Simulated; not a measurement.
TiH2: convergence with k mesh

Input of the first run (k mesh 4 × 4 × 4); the others differ in this setting and in those tied to it:

Contents of input.yaml:

```yaml
crystal:
  lattice:
    - [-1.5965, 1.5965, 2.1335]
    - [1.5965, -1.5965, 2.1335]
    - [1.5965, 1.5965, -2.1335]
  atoms:
    - { symbol: Ti, position: [0.0, 0.0, 0.0] }
    - { symbol: H, position: [0.25, 0.75, 0.5] }
    - { symbol: H, position: [0.75, 0.25, 0.5] }
hamiltonian:
  xc: pbe
  pseudopotentials: { kind: paw, source: jth }
kpoints:
  mp_grid: { grid: [4, 4, 4] }
scf:
  occupations: { method: fermi_dirac, width: 0.1 }
output:
  forces: true
  stress: true
  eigenvalues: true
```

Potentials or basis: JTH PAW.

Command:

```console
$ dft run input.yaml --threads 2 --pin off --max-ram 5632MiB --backend cpu --events-out ev --progress --plain --runs-dir out
```

Hardware: 2 threads of AMD EPYC 9R14 (Zen 4), with other jobs on the host.

Q: The values tried are 4 × 4 × 4, 6 × 6 × 6, 7 × 7 × 7, 8 × 8 × 8, 10 × 10 × 10, 13 × 13 × 13, 16 × 16 × 16, 19 × 19 × 19, loosest first. From which on does the energy stay within 1 meV/atom of the tightest run that finished?

A: From 7 × 7 × 7 on.

| k mesh | energy less the tightest run, at zero smearing (meV/atom) | pressure (GPa) | SCF cycles | CPU time (s) | peak memory (GiB) |
| --- | --- | --- | --- | --- | --- |
| 4 × 4 × 4 | 1.67 | -0.65 | 7 | 0.9 | 0.34 |
| 6 × 6 × 6 | 1.13 | -0.56 | 7 | 1.3 | 0.37 |
| 7 × 7 × 7 | 0.89 | -0.54 | 7 | 1.5 | 0.39 |
| 8 × 8 × 8 | 0.38 | -0.55 | 7 | 2.2 | 0.39 |
| 10 × 10 × 10 | -0.04 | -0.55 | 7 | 3.6 | 0.44 |
| 13 × 13 × 13 | 0.05 | -0.54 | 7 | 6.2 | 0.53 |
| 16 × 16 × 16 | 0.01 | -0.54 | 7 | 11 | 0.67 |
| 19 × 19 × 19 | 0.00 | -0.54 | 7 | 18 | 0.86 |

Against the tightest run, the pressure stays within 0.1 GPa from 6 × 6 × 6 on. Meshes of other sizes hit other points, so gaps and Fermi surfaces needn't settle smoothly. The tightest run that finished is the yardstick and may itself not be fully converged.
